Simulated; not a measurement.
# MgRh: under pressure

The task here is to estimate one member of a computed series from the others.

Method: DFT PBEsol, scalar-relativistic, plane waves, PAW.

1 further run of the same task is left out (set aside as unsound or not needed).

**Starting point**

It takes space group Pm-3m (No. 221, cubic). Conventional cell: a = 3.083 Å, b = 3.083 Å, c = 3.083 Å, α = 90.00°, β = 90.00°, γ = 90.00°. Mg (site symmetry m-3m) is surrounded by 8 Rh at 2.67 Å. Rh (site symmetry m-3m) has 8 Mg at 2.67 Å in its first shell of neighbours.

As a file:

```
Mg Rh
1.0
     3.08265    0.00000    0.00000
     0.00000    3.08265    0.00000
     0.00000    0.00000    3.08265
Mg Rh
1 1
Direct
  0.00000 0.00000 0.00000
  0.50000 0.50000 0.50000
```

It is the result of an earlier relaxation at this level (volume 14.65 Å³/atom; gap on the mesh: none (metal)).

The first run:

input.yaml reads:

```yaml
crystal:
  lattice:
    - [3.1118229146, 0.0, 0.0]
    - [0.0, 3.1118229146, 0.0]
    - [0.0, 0.0, 3.1118229146]
  atoms:
    - { symbol: Mg, position: [0.0, 0.0, 0.0] }
    - { symbol: Rh, position: [0.5, 0.5, 0.5] }
basis:
  ecutwfc: 420
kpoints:
  mp_grid: { grid: [14, 14, 14] }
hamiltonian:
  xc: pbesol
scf:
  occupations: { method: gaussian, width: 0.1 }
output:
  forces: true
  stress: true
  eigenvalues: true
  write_density: true
  write_potential: true
  elf: true
  volumetric_format: npy
relax:
  adjacent_minimum: "off"
  f_tol: 0.008
  max_steps: 50
  cell: { stress_tol: 0.08, p_target: -3.0 }
```

The run is started by

```
> dft run input.yaml --threads 1 --pin off --max-ram 2560MiB --backend cpu --events-out ev --progress --plain --runs-dir out
```

Steps of the session up to this table: Relaxing at -3 GPa; 3 GPa; Relaxing at 8 GPa; Relaxing at 15 GPa; Target pressure 30 GPa; 60 GPa.

One table of the session follows, with a row left open; its other results are not shown here.

It belongs to the step «Volume, cell and gap against pressure». Lengths are those of the vectors of the cell that was run:

| P (GPa) | V (Å³/atom) | a (Å) | b (Å) | c (Å) | ΔH (eV/atom) |
| --- | --- | --- | --- | --- | --- |
| -3 | 15.01 | 3.108 | 3.108 | 3.108 | -0.278 |
| 0 | 14.65 | 3.083 | 3.083 | 3.083 | 0.000 |
| 3 | 14.32 | 3.060 | 3.060 | 3.060 | 0.271 |
| 8 | ? | ? | ? | ? | ? |
| 15 | 13.32 | 2.987 | 2.987 | 2.987 | 1.304 |
| 30 | 12.44 | 2.919 | 2.919 | 2.919 | 2.507 |
| 60 | 11.27 | 2.825 | 2.825 | 2.825 | 4.718 |

**Question.** Estimate the row for P (GPa) = 8.

Worked estimate for «V (Å³/atom)». A straight line through the neighbours (3, 14.32) and (15, 13.32) gives 14.32 + (13.32 − 14.32) × (8 − 3) / (15 − 3) = 13.90; a parabola fitted to 4 rows on both sides gives 13.88.

As computed: V (Å³/atom): 13.86; a (Å): 3.026; b (Å): 3.026; c (Å): 3.026; ΔH (eV/atom): 0.711. In «V (Å³/atom)» the line misses by +0.04 and the parabola by +0.02.

ΔH is E + PV over the energy at zero pressure; a, b and c are the vectors of the computed cell. 

Caveats from the session: Other structures may take over in this range; these runs cannot find them.

Time and hardware: 7 timed runs behind this (inputs of 2 atoms) took 7.5 to 16 s of wall time each (median 9.4 s), on one thread of Arm Neoverse V1 or Arm Neoverse V2. Of these: PBEsol cell relaxation, 16 s. The hosts were shared, and the program was a development build.
